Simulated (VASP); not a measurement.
Runs of VASP 6.6.1 on ZnPt. The structure is tetragonal, space group P4/mmm (No. 123). Conventional cell: a = 2.864 Å, b = 2.864 Å, c = 3.510 Å, α = 90.00°, β = 90.00°, γ = 90.00°. Zn (site symmetry 4/mmm) is surrounded by 8 Pt at 2.68 Å and 4 Zn at 2.86 Å. Pt (site symmetry 4/mmm) is surrounded by 8 Zn at 2.68 Å and 4 Pt at 2.86 Å. 

```tsv
task	cell	gap on the mesh (eV)	pressure (GPa)
single point	as given	none	(a)
single point	volume scaled by 0.9405	none	16.5
electric field gradients	volume scaled by 0.9405, PAW files	none	16.4
electric field gradients	volume scaled by 0.9405, crystal datasets	none	16.4
```

Alike in all rows: level PBE; potentials or basis VASP PAW PBE potentials, release 64 (Zn, Pt); no spin polarisation; k mesh 11 × 11 × 9; cutoff (eV) 520; smearing fermi-dirac 0.05 eV.

Q: Estimate the missing entries.

A: (a) 2.7.

Caveats: so large a pressure means that the cell lies far from this level's equilibrium, or that cutoff or potentials fall short (some runs).

A k mesh can miss the band edges, and the runs leave out spin-orbit coupling on Pt.

A gap of «none» marks a metal or a gap under the smearing width.

Cost: 4 timed runs behind this (inputs of 2 atoms) took 21 to 31 s of wall time each, on one MPI rank of Intel Xeon Platinum 8488C (Sapphire Rapids). Launch command: `mpirun -np 1 vasp_std > vasp.out`. The hosts were shared with other jobs, which can slow a run.
